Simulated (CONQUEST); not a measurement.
Runs of CONQUEST 1.3 on CaH2O2 (Portlandite). It takes space group P-3m1 (No. 164, trigonal). The conventional cell has a = 3.589 Å, b = 3.589 Å, c = 4.911 Å, α = 90.00°, β = 90.00°, γ = 120.00°. Around Ca (site symmetry -3m) lie 6 O at 2.37 Å. Around O (site symmetry 3m) lie 1 H at 0.95 Å. Around H (site symmetry 3m) lie 1 O at 0.95 Å. 

```csv
task,level,potentials or basis,spin,cell,k mesh,smearing,other keys,gap on the mesh (eV),pressure (GPa),moment (μB),largest force (eV/Å)
single point,B86bPBE,"PseudoDojo NC PBE, DZ, grid cutoff 120 Ha","collinear, random start",volume scaled by 0.8,5 × 4 × 3,fermi-dirac 0.027 eV,-,(a),48.4,0.00,6.81
single point,SOGGA,"PseudoDojo NC PBEsol, DZP, grid cutoff 120 Ha",off,as given,5 × 4 × 3,fermi-dirac 0.1 eV,-,4.08,0.8,-,(b)
single point,PBEsol,"PseudoDojo NC PBE, DZP, grid cutoff 120 Ha","collinear, antiferromagnetic start",edges of the box strained at random at fixed volume,5 × 4 × 3,methfessel-paxton of order 1 0.05 eV,-,4.05,3.6,0.00,3.20
density of states,PBE,"PseudoDojo NC PBE, SZP, grid cutoff 120 Ha",off,"atoms moved at random, drawn with an rms of 0.02 Å",6 × 4 × 3,fermi-dirac 0.1 eV,-,4.22,-,-,-
single point,PBEsol,"PseudoDojo NC PBEsol, DZP, multi-site functions of range 8 bohr, grid cutoff 200 Ha",off,"atoms moved at random, drawn with an rms of 0.05 Å",8 × 6 × 5,methfessel-paxton of order 1 0.1 eV,SC.WaveDependentMetric = T; SC.LinearMixingFactor = 0.7,4.45,-2.5,-,1.77
density of states,PBE,"PseudoDojo NC PBE, DZP, grid cutoff 150 Ha",off,volume scaled by 1.08,6 × 5 × 4,fermi-dirac 0.05 eV,-,3.98,-,-,-
```

Fill in the values left out.

(a) 4.97; (b) 1.60.

Caveats: an odd mesh through Γ misses points on the zone boundary, where band edges often lie; the basis of atomic orbitals isn't converged, which shifts pressures, moduli and gaps; the potentials were made for another functional, which shifts forces and pressure (some runs); the atomic basis is small (some runs); multi-site functions contract the basis, which raises the energy a little and makes forces and stress less exact (some runs); the box holds several primitive cells, so bands are folded and the points are those of the box's own zone (some runs).

Cost: 6 timed runs behind this needed 33 s to 2 min of wall time each (median 60 s), on one thread of AMD EPYC 9R45 (Zen 5). For example: B86bPBE single point, 42 s; SOGGA single point, 51 s; PBEsol single point (2 runs), 91 s to 2 min each. Launch command of the longest: `Conquest`. The times give a sense of scale, and aren't a controlled comparison. The hosts were shared with other jobs, which can slow a run.
